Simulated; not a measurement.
## CuO under changes of volume

One of the cells (10.729 Å³/atom); the others are scaled copies at fixed shape and fractional positions:

```
Cu O
1.0
     2.87950    0.00000    0.00000
     0.03907    2.87928    0.00000
     0.01750    0.01724    5.17634
Cu O
2 2
Direct
  0.00000 0.50000 0.00000
  0.50000 0.00000 0.50000
  0.99842 0.00167 0.74989
  0.00158 0.99833 0.25011
```

The cell comes from a database or a generator and needn't be the stable form of this composition.

| Property | Result |
| --- | --- |
| Program | unnamed code |
| Functional | r2SCAN |
| Potentials or basis | built-in PAW |
| Cutoff | 500 eV (not typed: the program's choice for these potentials) |
| k mesh | 9 × 9 × 5 |
| Occupations | fermi-dirac, width 0.05 eV |
| Spin | no spin polarisation |

```tsv
volume (Å³/atom)	energy over the lowest point (meV/atom)	pressure (GPa)	largest force (eV/Å)
10.085	?	?	?
10.300	8.03	7.0	0.012
10.515	1.43	2.9	0.012
10.729	0.00	-0.7	0.012
10.944	3.19	-4.0	0.012
11.158	10.52	-6.9	0.013
11.373	21.53	-9.5	0.014
```

Question: What does the run at 10.085 Å³/atom give?

Answer: Energy over the lowest point 20.43 meV/atom; pressure 11.6 GPa; largest force 0.012 eV/Å.

Worked out: A Birch-Murnaghan fit of order 3 (a polynomial in V^(-2/3)) to the other rows has its minimum at 10.68 Å³/atom with B0 = V·E''(V) = 176 GPa and B' = 4.6 at fixed shape and positions, which overstates the stiffness. It gives 20.46 meV/atom at 10.085 Å³/atom, against the run's 20.43, and -dE/dV = 11.6 GPa, against 11.6.

Energies are extrapolated to zero smearing.

Caveats: the run has no spin polarisation; the PAW data sets come from PBE, with cores solved anew for the run's functional, which leaves a small shift of forces and pressure.

Cost: 7 timed runs behind this (r2SCAN single point; inputs of 4 atoms) took 16 to 22 s of wall time each (median 21 s), on 2 threads of Arm Neoverse V1. Launch command: `dft run input.yaml --threads 2 --pin off --max-ram 5632MiB --backend cpu --events-out ev --progress --plain --runs-dir out`. The hosts were shared, so the times are rough. The program was a development build.
